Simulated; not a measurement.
Runs of the program on Zn. Symmetry: P6_3/mmc, No. 194, hexagonal system. Conventional cell: a = 2.670 Å, b = 2.670 Å, c = 4.966 Å, α = 90.00°, β = 90.00°, γ = 120.00°. Zn (site symmetry -6m2) is surrounded by 12 Zn at 2.67 to 2.92 Å.

```csv
task,level,potentials or basis,spin,fixed moment (μB),cell,k mesh,cutoff (eV),smearing,scf algorithm,basis error allowed,other keys,mesh quality,gap on the mesh (eV),pressure (GPa),moment (μB)
relaxation of cell and atoms,r2SCAN-PBE,"all-electron LAPW, scalar-relativistic","collinear, ferromagnetic start",-,relaxed,11 × 11 × 6,-,gaussian 0.01 eV,-,0.0005 eV/atom,-,not flagged,-,0.0,0.00
density of states,PBE+D4,"all-electron LAPW, Dirac moment of small components","collinear, ferromagnetic start",1.0,as given,11 × 11 × 6,285,gaussian 0.15 eV,density_mixing,0.0005 eV/atom,scf.algorithm = density_mixing; scf.occupations.method = gaussian; …,not flagged,-,1.7,-
band structure,PBE+D4,"all-electron LAPW, relativistic spinors","non-collinear, ferrimagnetic start, SOC",-,volume scaled by 0.8,8 × 8 × 4,315,fermi-dirac 0.1 eV,-,0.001 eV/atom,-,coarse,-,22.8,0.00
single point,PBE,"all-electron LAPW, scalar-relativistic",off,-,as given,4 × 4 × 2,232,fermi-dirac 0.04 eV,-,0.003 eV/atom,-,coarse,none,(a),-
band structure,r2SCAN,"all-electron LAPW, scalar-relativistic","collinear, ferromagnetic start",1.0,as given,11 × 11 × 6,264,fermi-dirac 0.05 eV,-,0.001 eV/atom,-,not flagged,-,0.9,-
atomic charges,r2SCAN+D3(BJ)+ATM,"all-electron LAPW, Dirac moment of small components","collinear, random start",-,cell squeezed,11 × 11 × 6,340,cold 0.1 eV,-,0.0005 eV/atom,scf.occupations.method = cold; scf.occupations.width = 0.1,not flagged,none,(b),0.00
```

**Question.** Estimate the missing entries.

**Answer.** (a) -2.6; (b) 20.3.

Caveats: some runs use coarse meshes; the starting moments weren't kept (some runs); the total moment is fixed, so each spin has its own Fermi level (some runs); pairwise dispersion overbinds metals, which lowers pressure and volume (some runs).

A gap of «none» marks a metal or a gap under the smearing width.

Time and hardware: 6 timed runs behind this (inputs of 2 atoms) needed 1.6 s to 5.2 min of wall time each (median 75 s), on one thread of AMD EPYC 7R43 (Zen 3) or Intel Xeon Platinum 8375C (Ice Lake). For example: PBE single point, 1.6 s; r2SCAN band structure, 54 s; r2SCAN-PBE cell relaxation, 4.8 min; PBE+D4 band structure with spin-orbit coupling, 5.2 min. Launch command: `dft run input.yaml --threads 1 --pin off --max-ram 2560MiB --backend cpu --events-out ev --progress --plain --runs-dir out`. Each time covers all that its run computed. The hosts were shared with other jobs. The program was a development build.
